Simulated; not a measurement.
Cost of a DFT run on CdTeMoO6

```yaml
crystal:
  lattice:
    - [5.361574, 0.0, 0.0]
    - [0.0, 5.361574, 0.0]
    - [0.0, 0.0, 9.345559]
  atoms:
    - { symbol: Cd, position: [0.0, 0.0, 0.5] }
    - { symbol: Cd, position: [0.5, 0.5, 0.5] }
    - { symbol: Te, position: [0.5, 0.0, 0.755509] }
    - { symbol: Te, position: [0.0, 0.5, 0.244491] }
    - { symbol: Mo, position: [0.5, 0.0, 0.186355] }
    - { symbol: Mo, position: [0.0, 0.5, 0.813645] }
    - { symbol: O, position: [0.682057, 0.182057, 0.072904] }
    - { symbol: O, position: [0.317943, 0.817943, 0.072904] }
    - { symbol: O, position: [0.191969, 0.691969, 0.377721] }
    - { symbol: O, position: [0.808031, 0.308031, 0.377721] }
    - { symbol: O, position: [0.781197, 0.281197, 0.714581] }
    - { symbol: O, position: [0.218803, 0.718803, 0.714581] }
    - { symbol: O, position: [0.691969, 0.808031, 0.622279] }
    - { symbol: O, position: [0.281197, 0.218803, 0.285419] }
    - { symbol: O, position: [0.308031, 0.191969, 0.622279] }
    - { symbol: O, position: [0.817943, 0.682057, 0.927096] }
    - { symbol: O, position: [0.182057, 0.317943, 0.927096] }
    - { symbol: O, position: [0.718803, 0.781197, 0.285419] }
kpoints:
  mp_grid: { grid: [4, 4, 3] }
scf:
  occupations: { method: fermi_dirac, width: 0.02 }
hamiltonian:
  xc: r2scan
  pseudopotentials: { kind: paw }
output:
  forces: true
  stress: true
  populations: true
  efg:
    quadrupole_moments_barn: { Mo: -0.022, O: -0.02558 }
    contact_densities: true
```

```sh
dft run input.yaml --threads 1 --pin off --max-ram 2560MiB --backend cpu --events-out ev --progress --plain --runs-dir out
```

It runs on 1 thread of Arm Neoverse V1 (aarch64; 8 cores open to the job, memory cap 2.5 GiB, no GPU), a shared host with a load of 0.3 a core.

(1) Estimate the wall time and the peak memory.

Answers

(1) About 94 s of wall time (94 s of CPU time) and 1 GiB. The run holds 172 valence electrons in 104 bands, about 6799 plane waves a k-point and 12 irreducible k-points, and took 9 SCF iterations. Times on a shared host vary by tens of per cent.
